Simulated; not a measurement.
# Be2B (Fm-3m): equation of state

Aim: energy against volume of Be2B in PBE, for its equilibrium volume and stiffness.

Program: an electronic-structure code. These are calculated values, not measurements. Logs are shortened: lines on timing, memory, paths and dates and some standing lists are left out, and cuts for length are marked.

### Step 1. The structure

The structure is cubic, space group Fm-3m (No. 225). The conventional cell has a = 4.670 Å, b = 4.670 Å, c = 4.670 Å, α = 90.00°, β = 90.00°, γ = 90.00°. Around B (site symmetry m-3m) lie 8 Be at 2.02 Å. Be (site symmetry -43m) is surrounded by 4 B at 2.02 Å.

### Step 2. Single point, PBE, 7.98 Å³/atom (volume scaled by 0.94)

File input.yaml:

```yaml
crystal:
  lattice:
    - [0.0, 2.2873335639, 2.2873335639]
    - [2.2873335639, 0.0, 2.2873335639]
    - [2.2873335639, 2.2873335639, 0.0]
  atoms:
    - { symbol: B, position: [0.0, 0.0, 0.0] }
    - { symbol: Be, position: [0.75, 0.75, 0.75] }
    - { symbol: Be, position: [0.25, 0.25, 0.25] }
hamiltonian:
  xc: pbe
  pseudopotentials: { kind: paw }
kpoints:
  mp_grid: { grid: [10, 10, 10] }
scf:
  occupations: { method: fermi_dirac, width: 0.05 }
output:
  forces: true
  stress: true
  eigenvalues: true
  write_density: true
  write_potential: true
  elf: true
  volumetric_format: npy
```

Potentials or basis: built-in PAW.

Launch:

```
dft run input.yaml --threads 2 --pin off --max-ram 5120MiB --backend cpu --events-out ev --progress --plain --runs-dir out
```

Log:

```text
Warning: RAYON_NUM_THREADS=2 ignored (pool sized by the plan → 2); use --threads N
Engine: dft, x86_64-unknown-linux-gnu
Pseudopotentials: kind: paw
Pseudopotential: B, paw, valence charge 3, recommended cutoff 420 eV (normal), B.paw
Pseudopotential: Be, paw, valence charge 2, recommended cutoff 420 eV (normal), Be.paw
Functional definition: PBE
  parameter kappa = 0.804
  parameter beta = 0.06672455060314922
  exchange = pbe_x(kappa = kappa, mu = beta*pi^2/3)
  correlation = pbe_c(beta = beta)
Crystal: 3 atoms, lattice volume = 23.934 Å³
Basis set: ecut = 420 eV, 459 PW (Γ), exchange–correlation on 48×48×48 points (8 copies of the dense FFT grid, shifted against one another)
Bands: 8, of which v1, the nominal top of the filled ones, is band 4 counted from 1 (3 counted from 0)
Symmetry: 48 space group operations
Space group: Fm-3m (ITA 225), of the structure as read, at distance tolerance 2.9e-5 Å
k-points: 47 of 1000
Non-local potential: B, projectors of the file, l = 0: 2, l = 1: 2, l = 2: 1
Non-local potential: Be, projectors of the file, l = 0: 2, l = 1: 2, l = 2: 1
PAW form: soft (Blöchl's): semilocal exchange-correlation on the pseudo side does not see the compensation charge
PAW one-centre angular grid: B, 110 points (default); XC on 64 Gauss nodes
PAW one-centre angular grid: Be, 110 points (default); XC on 64 Gauss nodes
Initial density: superposition of atomic densities (neutral atoms: chi_scale 0, normalization atom), corrected by the library's trained network
Initial wavefunctions: pseudopotential atomic-orbital guess
Functional: x = pbe(κ = 0.804, μ = 0.2195149727645171), c = pbe(β = 0.06672455060314922)
SCF iter   1: F=—  HF=-341.317917 eV  |F-HF|=—  |Δ(HF+E_count)|=         —  Δρ=2.43e-3  dr2=1.88e-3  ethr=1.77e-3  ⟨swp⟩=5.3  Hψ=2900  notcnv=0
preconditioner: auto → none  [insulator: Δε(μ)=0.117 eV  Ē_g=11.924 eV  σ=0.050 eV  W_gap=0.51  n_scr=0 (ndim 8)  ℏωp=20.1 eV  f_vac=0.000  D(μ)=0.80/eV (n_scr^D=8)  ε∞_Penn≈3.8]
SCF iter   2: F=—  HF=-341.317398 eV  |F-HF|=—  |Δ(HF+E_count)|=   5.18e-4  Δρ=4.15e-4  dr2=3.04e-5  ethr=2.69e-5  ⟨swp⟩=1.3  Hψ=785  notcnv=0
SCF iter   3: F=—  HF=-341.317394 eV  |F-HF|=—  |Δ(HF+E_count)|=   4.21e-6  Δρ=1.65e-4  dr2=3.59e-6  ethr=4.35e-7  ⟨swp⟩=1.6  Hψ=430  notcnv=0
iter 4 did not close the SCF: its close was put off for the readings that it lacked (scf_convergence_deferred on its scf_iter line)
SCF iter   4: F=-341.317394 eV  HF=-341.317394 eV  |F-HF|=5.92e-9  |Δ(HF+E_count)|=   5.76e-8  Δρ=7.24e-6  dr2=4.94e-9  ethr=5.13e-8  ⟨swp⟩=2.0  Hψ=519  notcnv=0
iter 5 did not close the SCF: its close was put off for the readings that it lacked (scf_convergence_deferred on its scf_iter line)
SCF iter   5: F=-341.317394 eV  HF=-341.317394 eV  |F-HF|=1.18e-11  |Δ(HF+E_count)|=   6.63e-9  Δρ=5.88e-7  dr2=7.73e-11  ethr=7.06e-11  ⟨swp⟩=2.1  Hψ=520  notcnv=0
SCF iter   6: F=-341.317394 eV  HF=-341.317394 eV  |F-HF|=1.82e-12  |Δ(HF+E_count)|=  3.76e-11  Δρ=7.77e-8  dr2=8.01e-13  ethr=1.10e-12  ⟨swp⟩=4.0  Hψ=1499  notcnv=0
SCF 1 converged in 6 iterations: F = -341.317394 eV  dr2 = 8.01e-13
SCF converged after 6 iterations
Free energy (F): -341.317394 eV
Harris-Foulkes:  -341.317394 eV  (|F-HF|=1.82e-12)
Internal energy: -341.310679 eV  (E = F + TS)
E sigma→0 (E₀):  -341.314036 eV
Entropy (-TS):   -0.006716 eV (-2.239 meV/atom)
Fermi energy:    6.809126 eV
--- Per-component energies (eV) ---
  E_band       = 17.274934
  E_kinetic    = 89.466743
  E_local      = -23.675777  (includes V_loc(G=0)·N_el)
  E_nonlocal   = 21.083125
  E_hartree    = 7.622275
  E_xc         = -71.302458
  E_vxc        = -79.249046  (∫ρ·V_xc dr)
  E_paw        = -197.823277  (= ΣΔE_a)
  E_vpaw       = -5.594657  (= ΣTr[D̂ρ^β])
  E_aug_tail   = -0.000003  (compensation charges beyond the density's cutoff)
  E_ewald      = -166.681307
  E_smearing   = -0.006716  (= −TS)
  E_closure    = 0.000000  (closes the sum)
  Σ components = -341.317394   (vs F -341.317394, Δ=0.00e0)
--- Forces (eV/Å), atoms counted from 1 ---
  atom   1  B     -0.00000000     0.00000000    -0.00000000
  atom   2  Be    -0.00000000     0.00000000     0.00000000
  atom   3  Be     0.00000000    -0.00000000     0.00000000
  max |Σ_I F_I| component: 6.25e-17 eV/Å
--- Stress (GPa, compression-positive) ---
       -0.560981      -0.000000       0.000000
        0.000000      -0.560981       0.000000
        0.000000       0.000000      -0.560981
  P = ⅓ Tr σ = -0.5610 GPa (-5.610 kbar)
--- Band table (eV; the first three rows and the last of 47) ---
  k-point 0: bands = ["-4.4921", "9.6310", "9.6310", "9.6310", "11.3342", "11.3342", "11.3342", "17.6739"]
  k-point 1: bands = ["-4.3345", "7.9577", "9.1095", "9.1095", "11.9661", "11.9661", "12.6747", "17.5799"]
  k-point 2: bands = ["-3.8632", "5.6286", "8.3779", "8.3779", "12.7379", "12.7379", "14.0645", "17.5351"]
  k-point 46: bands = ["0.2152", "2.6399", "2.8998", "3.3183", "13.6916", "14.7579", "17.3392", "17.6220"]
```

rho_z.tsv:

```text
# z_ang	rho[e/angstrom^3]
# format = dft-planar-average/11
# lattice	0.000000000	2.287333564	2.287333564
# lattice	2.287333564	0.000000000	2.287333564
# lattice	2.287333564	2.287333564	0.000000000
# sites	3
# site	5	0.000000000	0.000000000	0.000000000
# site	4	3.431000346	3.431000346	3.431000346
# site	4	1.143666782	1.143666782	1.143666782
0.000000	3.901559e-1
0.134782	3.880862e-1
0.269565	3.805880e-1
0.404347	3.653619e-1
0.539130	3.420249e-1
0.673912	3.133435e-1
[... 16 lines left out ...]
2.965213	3.805880e-1
3.099996	3.880862e-1
```

v_z.tsv:

```text
# z_ang	v_es[eV]	v_tot[eV]
# format = dft-planar-average/11
# xc	pbe
# density_cutoff_ev	1680
# datasets	B=:simpson_from_first_knot:soft	Be=:simpson_from_first_knot:soft
# lattice	0.000000000	2.287333564	2.287333564
# lattice	2.287333564	0.000000000	2.287333564
# lattice	2.287333564	2.287333564	0.000000000
# sites	3
# site	5	0.000000000	0.000000000	0.000000000
# site	4	3.431000346	3.431000346	3.431000346
# site	4	1.143666782	1.143666782	1.143666782
0.000000	-2.729639e0	-1.469497e1
0.134782	-2.731303e0	-1.463607e1
0.269565	-2.573171e0	-1.435781e1
0.404347	-2.083409e0	-1.375991e1
0.539130	-1.314201e0	-1.286432e1
0.673912	-3.937168e-1	-1.173877e1
[... 16 lines left out ...]
2.965213	-2.573171e0	-1.435781e1
3.099996	-2.731303e0	-1.463607e1
```

Run time: 0.45 s. Hardware: 2 threads of AMD EPYC 9R45 (Zen 5), shared host; peak memory 0.31 GiB.

Results:

- Free energy: -341.3174 eV
- Pressure: -0.6 GPa
- Band gap on the k mesh: none (metal or under the smearing width)

### Step 3. Single point, PBE, 8.15 Å³/atom (volume scaled by 0.96)

Edit input.yaml of step 2 so:

```diff
@@ -2,5 +2,5 @@
   lattice:
-    - [0.0, 2.2873335639, 2.2873335639]
-    - [2.2873335639, 0.0, 2.2873335639]
-    - [2.2873335639, 2.2873335639, 0.0]
+    - [0.0, 2.3034420774, 2.3034420774]
+    - [2.3034420774, 0.0, 2.3034420774]
+    - [2.3034420774, 2.3034420774, 0.0]
   atoms:
@@ -20,5 +20 @@
   eigenvalues: true
-  write_density: true
-  write_potential: true
-  elf: true
-  volumetric_format: npy
```

Potentials or basis: built-in PAW.

Launch:

```
dft run input.yaml --threads 2 --pin off --max-ram 5120MiB --backend cpu --events-out ev --progress --plain --runs-dir out
```

It took 0.34 s on 2 threads of AMD EPYC 9R45 (Zen 5), shared host; peak memory 0.31 GiB.

The run converged. Its results:

| Item | Value |
| --- | --- |
| Free energy | -341.3109 eV |
| Pressure | -3.5 GPa |
| Band gap on the k mesh | none (metal or under the smearing width) |

### Step 4. Single point, PBE, 8.32 Å³/atom (volume scaled by 0.98)

Edit input.yaml of step 3 so:

```diff
@@ -2,5 +2,5 @@
   lattice:
-    - [0.0, 2.3034420774, 2.3034420774]
-    - [2.3034420774, 0.0, 2.3034420774]
-    - [2.3034420774, 2.3034420774, 0.0]
+    - [0.0, 2.3193283869, 2.3193283869]
+    - [2.3193283869, 0.0, 2.3193283869]
+    - [2.3193283869, 2.3193283869, 0.0]
   atoms:
@@ -20 +20,5 @@
   eigenvalues: true
+  write_density: true
+  write_potential: true
+  elf: true
+  volumetric_format: npy
```

Launch:

```
dft run input.yaml --threads 2 --pin off --max-ram 5120MiB --backend cpu --events-out ev --progress --plain --runs-dir out
```

Wall time 0.45 s (2 threads of AMD EPYC 9R45 (Zen 5), shared host); peak memory 0.31 GiB.

Results (log left out):

| Item | Value |
| --- | --- |
| Free energy | -341.2956 eV |
| Pressure | -6.1 GPa |
| Band gap on the k mesh | none (metal or under the smearing width) |

### Step 5. Single point, PBE, 8.49 Å³/atom

Edit input.yaml of step 4 so:

```diff
@@ -2,5 +2,5 @@
   lattice:
-    - [0.0, 2.3193283869, 2.3193283869]
-    - [2.3193283869, 0.0, 2.3193283869]
-    - [2.3193283869, 2.3193283869, 0.0]
+    - [0.0, 2.335, 2.335]
+    - [2.335, 0.0, 2.335]
+    - [2.335, 2.335, 0.0]
   atoms:
```

Launch:

```
dft run input.yaml --threads 2 --pin off --max-ram 5120MiB --backend cpu --events-out ev --progress --plain --runs-dir out
```

Run time: 0.44 s. Hardware: 2 threads of AMD EPYC 9R45 (Zen 5), shared host; peak memory 0.31 GiB.

The run converged. Its results:

* Free energy: -341.2721 eV
* Pressure: -8.6 GPa
* Band gap on the k mesh: none (metal or under the smearing width)

### Step 6. Single point, PBE, 8.66 Å³/atom (volume scaled by 1.02)

Edit input.yaml of step 5 so:

```diff
@@ -2,5 +2,5 @@
   lattice:
-    - [0.0, 2.335, 2.335]
-    - [2.335, 0.0, 2.335]
-    - [2.335, 2.335, 0.0]
+    - [0.0, 2.3504640268, 2.3504640268]
+    - [2.3504640268, 0.0, 2.3504640268]
+    - [2.3504640268, 2.3504640268, 0.0]
   atoms:
```

Potentials or basis: built-in PAW.

Launch:

```
dft run input.yaml --threads 2 --pin off --max-ram 5120MiB --backend cpu --events-out ev --progress --plain --runs-dir out
```

Run time: 0.43 s. Hardware: 2 threads of AMD EPYC 9R45 (Zen 5), shared host; peak memory 0.31 GiB.

It converged, with:

```
Free energy            : -341.2413 eV
Pressure               : -10.8 GPa
Band gap on the k mesh : none (metal or under the smearing width)
```

### Step 7. Single point, PBE, 8.83 Å³/atom (volume scaled by 1.04)

Edit input.yaml of step 6 so:

```diff
@@ -2,5 +2,5 @@
   lattice:
-    - [0.0, 2.3504640268, 2.3504640268]
-    - [2.3504640268, 0.0, 2.3504640268]
-    - [2.3504640268, 2.3504640268, 0.0]
+    - [0.0, 2.3657272079, 2.3657272079]
+    - [2.3657272079, 0.0, 2.3657272079]
+    - [2.3657272079, 2.3657272079, 0.0]
   atoms:
```

Launch:

```
dft run input.yaml --threads 2 --pin off --max-ram 5120MiB --backend cpu --events-out ev --progress --plain --runs-dir out
```

Wall time 0.44 s (2 threads of AMD EPYC 9R45 (Zen 5), shared host); peak memory 0.31 GiB.

It converged, with:

* Free energy: -341.2038 eV
* Pressure: -12.8 GPa
* Band gap on the k mesh: none (metal or under the smearing width)

### Step 8. Single point, PBE, 9.00 Å³/atom (volume scaled by 1.06)

Edit input.yaml of step 7 so:

```diff
@@ -2,5 +2,5 @@
   lattice:
-    - [0.0, 2.3657272079, 2.3657272079]
-    - [2.3657272079, 0.0, 2.3657272079]
-    - [2.3657272079, 2.3657272079, 0.0]
+    - [0.0, 2.3807959404, 2.3807959404]
+    - [2.3807959404, 0.0, 2.3807959404]
+    - [2.3807959404, 2.3807959404, 0.0]
   atoms:
@@ -20,5 +20 @@
   eigenvalues: true
-  write_density: true
-  write_potential: true
-  elf: true
-  volumetric_format: npy
```

Launch:

```
dft run input.yaml --threads 2 --pin off --max-ram 5120MiB --backend cpu --events-out ev --progress --plain --runs-dir out
```

It took 0.35 s on 2 threads of AMD EPYC 9R45 (Zen 5), shared host; peak memory 0.31 GiB.

The run converged. Its results:

```
Free energy            : -341.1603 eV
Pressure               : -14.6 GPa
Band gap on the k mesh : none (metal or under the smearing width)
```

### Step 9. Equation of state, PBE

Potentials or basis: built-in PAW.

No new run: the results of the series are fitted here.

What came out:

- Equilibrium volume: 7.95 Å³/atom (rough: see the caveat)
- Bulk modulus: 146 GPa (rough)

Energy against volume, from the lowest point:
| volume (Å³/atom) | energy (meV/atom) |
| --- | --- |
| 7.978 | 0.00 |
| 8.148 | 2.16 |
| 8.318 | 7.28 |
| 8.487 | 15.09 |
| 8.657 | 25.35 |
| 8.827 | 37.85 |
| 8.997 | 52.38 |

Caveat: the minimum lies near or beyond the end of the volumes run.
